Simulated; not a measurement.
LaMgNi4

The computed numbers are results of r²SCAN, scalar-relativistic (collinear spin) in a plane-wave PAW code at 500 eV, Γ-centred 8×8×8 mesh, 0.05 eV Gaussian smearing; PAW files: the program's generated set soft_2.

```yaml
crystal:
  lattice:
    - [0.00000, 3.54020, 3.54020]
    - [3.54020, 0.00000, 3.54020]
    - [3.54020, 3.54020, 0.00000]
  atoms:
    - { symbol: La, position: [0.00000, 0.00000, 0.00000] }
    - { symbol: Mg, position: [0.75000, 0.75000, 0.75000] }
    - { symbol: Ni, position: [0.37696, 0.86911, 0.37696] }
    - { symbol: Ni, position: [0.37696, 0.37696, 0.37696] }
    - { symbol: Ni, position: [0.37696, 0.37696, 0.86911] }
    - { symbol: Ni, position: [0.86911, 0.37696, 0.37696] }
```

The chain of runs began from a structure of the Materials Project database, expanded in volume; all values here are this work's own. Such entries can be computed or ordered models and not known phases.

Magnetic state: ferromagnetic, site spin moments Ni 0.23 μB.

The cell above was scaled in volume, and the atoms were relaxed at each volume within its symmetry. Energies are counted from the cell above.

Cell and atoms are those of this level's equilibrium.

| V (Å³/atom) | ΔE (meV/atom) | P (GPa) | largest moment (μB) |
| --- | --- | --- | --- |
| 14.20 | 9.4 | 5.3 | 0.22 |
| 14.49 | 2.3 | 2.5 | 0.23 |
| 14.79 | 0.0 | 0.0 | 0.23 |
| 15.09 | 2.1 | -2.2 | 0.24 |
| 15.38 | ? | ? | ? |
| 15.83 | 23.5 | -6.8 | 0.26 |

**Question.** Fill in the withheld row.

**Answer.** ΔE (meV/atom): 8.1, P (GPa): -4.2, largest moment (μB): 0.24.

**Question.** What do the points give for the equilibrium volume, the bulk modulus and its pressure derivative (third-order Birch–Murnaghan)?

**Answer.** V0 = 14.79 Å³/atom, B0 = 118 GPa, B0′ = 4.5.

B0·V0 = 117.8 GPa × 14.79 Å³ = 10.87 eV/atom sets the scale: near the minimum ΔE ≈ ½ B0 V0 x², with x = V/V0 − 1, and a pressure of 1.2 GPa squeezes the volume by about 1 %. At the ends of the curve: x = −4.0 % predicts 8.7 meV/atom and the run gives 9.4; x = +7.0 % predicts 26.6 meV/atom and the run gives 23.5. Compression costs more and expansion less than the parabola says, since the crystal stiffens as it shrinks; B0′ measures that.

For elements this heavy, spin–orbit coupling would shift levels and gaps; it isn't included here. The run wasn't fully tested for a lower electronic state. So small a moment in a metal hangs on mesh and smearing, and semilocal functionals can overstate it, so the real crystal may have none. Site moments are of spin, integrated over atomic spheres.

Time and hardware: 6 of the runs behind this (inputs of 6 atoms) took 35 to 61 s of wall time each (median 43 s), on 4 threads of Intel Xeon Platinum 8488C (Sapphire Rapids). Launch command: `dft run input.yaml --threads 4 --pin off --max-ram 7168MiB --backend cpu --events-out ev --progress --plain --runs-dir out`. The hosts were shared, and the program was a development build.
